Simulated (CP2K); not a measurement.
# Cr (Cmcm) in CP2K: relaxation of cell and atoms with PBEsol

Aim: the relaxation of cell and atoms of Cr with PBEsol.

Everything below comes from runs of CP2K 2026.2. Logs are shortened: lines on timing, memory, paths and dates and some standing lists are left out, and cuts for length are marked.

### 1 The structure

The structure is orthorhombic, space group Cmcm (No. 63). Conventional cell: a = 2.294 Å, b = 4.934 Å, c = 4.064 Å, α = 90.00°, β = 90.00°, γ = 90.00°. Cr (site symmetry m2m) has 8 Cr at 2.29 to 2.62 Å as nearest neighbours.

This isn't the form of Cr at room conditions, which is bcc.

### 2 Relaxation of cell and atoms, PBEsol, collinear spin, ferromagnetic start

cr_vcrelax.inp

```
&GLOBAL
  PROJECT cr_vcrelax
  RUN_TYPE CELL_OPT
  PRINT_LEVEL LOW
&END GLOBAL
&FORCE_EVAL
  METHOD QS
  STRESS_TENSOR ANALYTICAL
  &DFT
    BASIS_SET_FILE_NAME BASIS_MOLOPT_UCL
    POTENTIAL_FILE_NAME GTH_POTENTIALS
    UKS T
    MULTIPLICITY 7
    &MGRID
      CUTOFF 500
      REL_CUTOFF 60
      NGRIDS 4
    &END MGRID
    &QS
      METHOD GPW
      EPS_DEFAULT 1.0E-9
      EXTRAPOLATION USE_PREV_P
    &END QS
    &KPOINTS
      SCHEME MONKHORST-PACK 10 10 5
      GAMMA_CENTERED T
    &END KPOINTS
    &SCF
      SCF_GUESS ATOMIC
      EPS_SCF 5.0E-6
      MAX_SCF 150
      ADDED_MOS 16 22
      CHOLESKY OFF
      EPS_EIGVAL 1.0E-7
      &DIAGONALIZATION ON
        ALGORITHM STANDARD
      &END DIAGONALIZATION
      &MIXING ON
        METHOD BROYDEN_MIXING
        ALPHA 0.2
        BETA 1.5
        NBUFFER 10
      &END MIXING
      &SMEAR ON
        METHOD FERMI_DIRAC
        ELECTRONIC_TEMPERATURE [K] 580.226
      &END SMEAR
    &END SCF
    &XC
      &XC_FUNCTIONAL
        &PBE
          PARAMETRIZATION PBESOL
        &END PBE
      &END XC_FUNCTIONAL
    &END XC
    &PRINT
      &KPOINTS ON
      &END KPOINTS
      &MULLIKEN ON
        &EACH
          CELL_OPT 0
        &END EACH
        ADD_LAST NUMERIC
      &END MULLIKEN
      &MO ON
        ENERGIES T
        OCCUPATION_NUMBERS T
        &EACH
          QS_SCF 0
          CELL_OPT 0
        &END EACH
        ADD_LAST NUMERIC
      &END MO
    &END PRINT
  &END DFT
  &SUBSYS
    &CELL
      A 2.7206502538 0.0000000000 0.0000000000
      B -1.7534367289 2.0802397557 0.0000000000
      C 0.0000000000 0.0000000000 4.0643107400
      PERIODIC XYZ
    &END CELL
    &COORD
      Cr  2.1414017553 0.2693232742 3.0482330550
      Cr  -1.1741882304 1.8109164815 1.0160776850
    &END COORD
    &KIND Cr
      BASIS_SET TZVP-MOLOPT-SR-GTH-q14
      POTENTIAL GTH-PBE-q14
      MAGNETIZATION 3.0
    &END KIND
    &PRINT
      &ATOMIC_COORDINATES ON
      &END ATOMIC_COORDINATES
      &CELL ON
      &END CELL
      &SYMMETRY ON
      &END SYMMETRY
    &END PRINT
  &END SUBSYS
  &PRINT
    &FORCES ON
    &END FORCES
    &STRESS_TENSOR ON
    &END STRESS_TENSOR
  &END PRINT
&END FORCE_EVAL
&MOTION
  &CELL_OPT
    OPTIMIZER BFGS
    MAX_ITER 40
    MAX_FORCE [eV*angstrom^-1] 0.05
    RMS_FORCE [eV*angstrom^-1] 0.05
    MAX_DR 1.0E-2
    RMS_DR 1.0E-2
    EXTERNAL_PRESSURE [bar] 0.0
    PRESSURE_TOLERANCE [bar] 200
    KEEP_SPACE_GROUP T
  &END CELL_OPT
  &PRINT
    &TRAJECTORY ON
    &END TRAJECTORY
    &CELL ON
    &END CELL
    &FORCES ON
    &END FORCES
    &STRESS ON
    &END STRESS
    &RESTART OFF
    &END RESTART
    &RESTART_HISTORY OFF
    &END RESTART_HISTORY
  &END PRINT
&END MOTION
```

Potentials or basis: GTH_POTENTIALS Cr GTH-PBE-q14; TZVP-MOLOPT-SR-GTH basis.

The run is started by

```sh
> OMP_NUM_THREADS=1 cp2k.psmp -i cr_vcrelax.inp -o cr_vcrelax.out
```

cr_vcrelax.out:

```text

 CP2K| version string:                                       CP2K version 2026.2
 CP2K| Input file name                                            cr_vcrelax.inp

 GLOBAL| Force Environment number                                              1
 GLOBAL| Basis set file name                                    BASIS_MOLOPT_UCL
 GLOBAL| Potential file name                                      GTH_POTENTIALS
 GLOBAL| MM Potential file name                                     MM_POTENTIAL
 GLOBAL| Coordinate file name                                      __STD_INPUT__
 GLOBAL| Method name                                                        CP2K
 GLOBAL| Project name                                                 cr_vcrelax
 GLOBAL| Run type                                                       CELL_OPT
 GLOBAL| FFT library                                                       FFTW3
 GLOBAL| Diagonalization library                                       ScaLAPACK
 GLOBAL| Cholesky decomposition library                                ScaLAPACK
 GLOBAL| DGEMM library                                                      BLAS
 GLOBAL| Direct generalized diagonalization requested                          F
 GLOBAL| Matrix multiplication library                                 ScaLAPACK
 GLOBAL| Global print level                                                  LOW
 GLOBAL| Total number of message passing processes                             1
 GLOBAL| Number of threads for this process                                    1
 GLOBAL| CPU model name                                 Intel(R) Xeon(R) 6975P-C

 CELL| Volume [angstrom^3]:                                            23.002393
 CELL| Vector a [angstrom]:       2.721     0.000     0.000   |a| =     2.720650
 CELL| Vector b [angstrom]:      -1.753     2.080     0.000   |b| =     2.720650
 CELL| Vector c [angstrom]:       0.000     0.000     4.064   |c| =     4.064311
 CELL| Angle (b,c), alpha [degree]:                                    90.000000
 CELL| Angle (a,c), beta  [degree]:                                    90.000000
 CELL| Angle (a,b), gamma [degree]:                                   130.127582
 CELL| Numerically orthorhombic:                                              NO
 CELL| Periodicity                                                           XYZ

 CELL_REF| Volume [angstrom^3]:                                        23.002393
 CELL_REF| Vector a [angstrom     2.721     0.000     0.000   |a| =     2.720650
 CELL_REF| Vector b [angstrom    -1.753     2.080     0.000   |b| =     2.720650
 CELL_REF| Vector c [angstrom     0.000     0.000     4.064   |c| =     4.064311
 CELL_REF| Angle (b,c), alpha [degree]:                                90.000000
 CELL_REF| Angle (a,c), beta  [degree]:                                90.000000
 CELL_REF| Angle (a,b), gamma [degree]:                               130.127582
 CELL_REF| Numerically orthorhombic:                                          NO
 CELL_REF| Periodicity                                                       XYZ
[... 9 lines left out ...]
 TOTAL NUMBERS AND MAXIMUM NUMBERS

  Total number of            - Atomic kinds:                                   1
                             - Atoms:                                          2
                             - Shell sets:                                     2
                             - Shells:                                        22
                             - Primitive Cartesian functions:                 12
                             - Cartesian basis functions:                     82
                             - Spherical basis functions:                     70

  Maximum angular momentum of- Orbital basis functions:                        3
                             - Local part of the GTH pseudopotential:          2
                             - Non-local part of the GTH pseudopotential:      3

 MODULE QUICKSTEP: ATOMIC COORDINATES IN ANGSTROM

   Atom Kind Element         X             Y             Z       Z(eff)     Mass
      1    1 Cr   24      2.141402      0.269323      3.048233  14.0000  51.9961
      2    1 Cr   24     -1.174188      1.810916      1.016078  14.0000  51.9961

 Crystal Symmetry Information
       International Symbol:                                                Cmcm
       Point Group Symbol:                                                   mmm
       Schoenflies Symbol:                                                D2h^17
       Number of Symmetry Operations:                                          8

 SCF PARAMETERS         Density guess:                                    ATOMIC
                        --------------------------------------------------------
                        max_scf:                                             150
                        max_scf_history:                                       0
                        max_diis:                                              4
                        --------------------------------------------------------
[... 657 lines left out ...]
 Number of molecular orbitals:                                                33
[... 86 lines left out ...]
 OPT| Total energy [hartree]                                     -173.4171445572
 OPT| Internal pressure [bar]                                    7158.3784335223
 OPT| Effective energy change [hartree]                            -0.0001794685
 OPT| Predicted energy change [hartree]                            -0.0001807329
 OPT| Scaling factor                                                0.0000000000
 OPT| Step size                                                     0.0413576316
 OPT| Trust radius                                                  0.4724315332
 OPT| Decrease in energy                                                     YES
 OPT|
 OPT| Maximum step size                                             0.0413576316
 OPT| Convergence limit for maximum step size                       0.0100000000
 OPT| Maximum step size is converged                                          NO
 OPT|
 OPT| RMS step size                                                 0.0210655477
 OPT| Convergence limit for RMS step size                           0.0100000000
 OPT| RMS step size is converged                                              NO
 OPT|
 OPT| Maximum gradient                                              0.0024877196
 OPT| Convergence limit for maximum gradient                        0.0009723453
 OPT| Maximum gradient is converged                                           NO
 OPT|
 OPT| RMS gradient                                                  0.0009553290
 OPT| Convergence limit for RMS gradient                            0.0009723453
 OPT| RMS gradient is converged                                              YES
 OPT|
 OPT| Pressure deviation [bar]                                   7158.3784335223
 OPT| Pressure tolerance [bar]                                    200.0000000000
 OPT| Pressure is converged                                                   NO
 OPT| **************************************************************************
[... 140 lines left out ...]
 CELL| Volume [angstrom^3]:                                            22.904719
 CELL| Vector a [angstrom]:       2.689     0.000     0.000   |a| =     2.688753
 CELL| Vector b [angstrom]:      -1.726     2.062     0.000   |b| =     2.688894
 CELL| Vector c [angstrom]:      -0.000     0.000     4.132   |c| =     4.131736
 CELL| Angle (b,c), alpha [degree]:                                    90.000000
 CELL| Angle (a,c), beta  [degree]:                                    90.000000
 CELL| Angle (a,b), gamma [degree]:                                   129.934879
 CELL| Numerically orthorhombic:                                              NO
 CELL| Periodicity                                                           XYZ

 [... this warning repeats ...]

 Extrapolation method: previous_p

 Spin 1

 Number of electrons:                                                         17
 Number of occupied orbitals:                                                 17
 Number of molecular orbitals:                                                33
[... 7 lines left out ...]
 Number of orbital functions:                                                 70
 Number of independent orbital functions:                                     70

 [... 5 further force evaluations ...]

 SCF WAVEFUNCTION OPTIMIZATION

  Step     Update method      Time    Convergence         Total energy    Change
  ------------------------------------------------------------------------------
     1 Broy./Diag. 0.20E+00    7.3     0.00069271      -173.4173771516 -1.73E+02
     2 Broy./Diag. 0.20E+00    9.0     0.00000639      -173.4177984276 -4.21E-04
     3 Broy./Diag. 0.20E+00    8.9     0.00002722      -173.4176270243  1.71E-04
     4 Broy./Diag. 0.20E+00    8.7     0.00000486      -173.4171280122  4.99E-04
[... 479 lines left out ...]
 OPT|
 OPT| RMS step size                                                 0.0025149289
 OPT| Convergence limit for RMS step size                           0.0100000000
 OPT| RMS step size is converged                                             YES
 OPT|
 OPT| Maximum gradient                                              0.0000824978
 OPT| Convergence limit for maximum gradient                        0.0009723453
 OPT| Maximum gradient is converged                                          YES
 OPT|
 OPT| RMS gradient                                                  0.0000377335
 OPT| Convergence limit for RMS gradient                            0.0009723453
 OPT| RMS gradient is converged                                              YES
 OPT|
 OPT| Pressure deviation [bar]                                     77.6752441833
 OPT| Pressure tolerance [bar]                                    200.0000000000
 OPT| Pressure is converged                                                  YES
 OPT| **************************************************************************

 *******************************************************************************
 ***                    GEOMETRY OPTIMIZATION COMPLETED                      ***
 *******************************************************************************

 write_final_structure: Optimization converged, writing XYZ file gladly:
  cr_vcrelax-FINAL-1_14.xyz

 write_final_structure: Optimization converged, writing CIF file gladly:
  cr_vcrelax-FINAL-1_14.cif

 write_final_structure: Done!

                    Reevaluating energy at the minimum

 CELL| Volume [angstrom^3]:                                            22.842612
 CELL| Vector a [angstrom]:       2.664     0.000     0.000   |a| =     2.664459
 CELL| Vector b [angstrom]:      -1.698     2.053     0.000   |b| =     2.664713
 CELL| Vector c [angstrom]:      -0.000    -0.000     4.175   |c| =     4.175069
 CELL| Angle (b,c), alpha [degree]:                                    90.000000
 CELL| Angle (a,c), beta  [degree]:                                    90.000000
 CELL| Angle (a,b), gamma [degree]:                                   129.593232
 CELL| Numerically orthorhombic:                                              NO
 CELL| Periodicity                                                           XYZ
[... 592 lines left out ...]
 MO|     32               2.023997              55.075766               0.000000
 MO|     33               2.061393              56.093354               0.000000
 MO| Sum:                                                              14.000445
 MO| E(Fermi):            0.565671 a.u.         15.392702 eV
 MO| Band gap:            0.028250 a.u.          0.768718 eV

 [... the levels of further k-points ...]

  Integrated spin density:                                          0.0000000000
  Integrated absolute spin density:                                 0.0000000000

 !-----------------------------------------------------------------------------!
                     Mulliken Population Analysis

 #  Atom  Element  Kind  Atomic population (alpha,beta) Net charge  Spin moment
       1     Cr       1         6.999999     6.999999     0.000003    -0.000000
       2     Cr       1         7.000001     7.000001    -0.000003     0.000000
 # Total charge and spin       14.000000    14.000000     0.000000    -0.000000

 !-----------------------------------------------------------------------------!

 ENERGY| Total FORCE_EVAL ( QS ) energy [hartree]           -173.417343434659642
```

Run time: 20 min. Hardware: 1 thread of Intel Xeon 6975P-C (Granite Rapids), shared host; peak memory 0.73 GiB.

What came out:

```yaml
Free_energy: -4718.9259 eV
Relaxed_volume: 11.42 Å³/atom
Relaxed_cell: a = 2.664 Å, b = 2.665 Å, c = 4.175 Å, α = 90.00°, β = 90.00°, γ = 129.59°
Space_group_after_relaxing_to_0.05_Å: Cmcm (No. 63)
Energy_gained_by_relaxing: 11.5 meV/atom
Ionic_steps: 16
Pressure_after_relaxing: 0.0 GPa
Net_moment: 0.00 μB per cell
Absolute_moment: 0.00 μB per cell
```

Forces in eV/Å, atoms in the order of the input:
```
Cr   0.002  0.000  0.000
Cr  -0.002  0.000  0.000
```

Step by step:
| step | energy change (eV) | largest force (eV/Å) | volume (Å³) |
| --- | --- | --- | --- |
| 1 | 0.0000 | 0.1975 | 23.00 |
| 2 | -0.0014 | 0.1918 | 22.97 |
| 3 | -0.0115 | 0.0961 | 22.57 |
| 4 | -0.0127 | 0.0757 | 22.59 |
| 5 | -0.0176 | 0.0669 | 22.79 |
| 6 | -0.0179 | 0.0590 | 22.80 |
| 7 | -0.0211 | 0.0008 | 22.90 |
| 8 | -0.0226 | 0.0146 | 22.92 |
| 9 | -0.0228 | 0.0153 | 22.90 |
| 10 | -0.0229 | 0.0058 | 22.88 |
| 11 | -0.0229 | 0.0083 | 22.88 |
| 12 | -0.0230 | 0.0120 | 22.87 |
| 13 | -0.0231 | 0.0124 | 22.86 |
| 14 | -0.0232 | 0.0073 | 22.85 |
| 15 | -0.0232 | 0.0022 | 22.84 |
| 16 | -0.0230 | 0.0022 | 22.84 |

Final structure:
```
Cr
1.0
     2.66446    0.00000    0.00000
    -1.69831    2.05340    0.00000
     0.00000    0.00000    4.17507
Cr
2
Direct
  0.85880 0.14120 0.75000
  0.14120 0.85880 0.25000
```

Caveat: the starting moments collapsed, and a magnetic state may lie lower; the potentials were made for another functional, which shifts forces and pressure; the basis of atomic orbitals isn't converged, which shifts pressures, moduli and gaps.
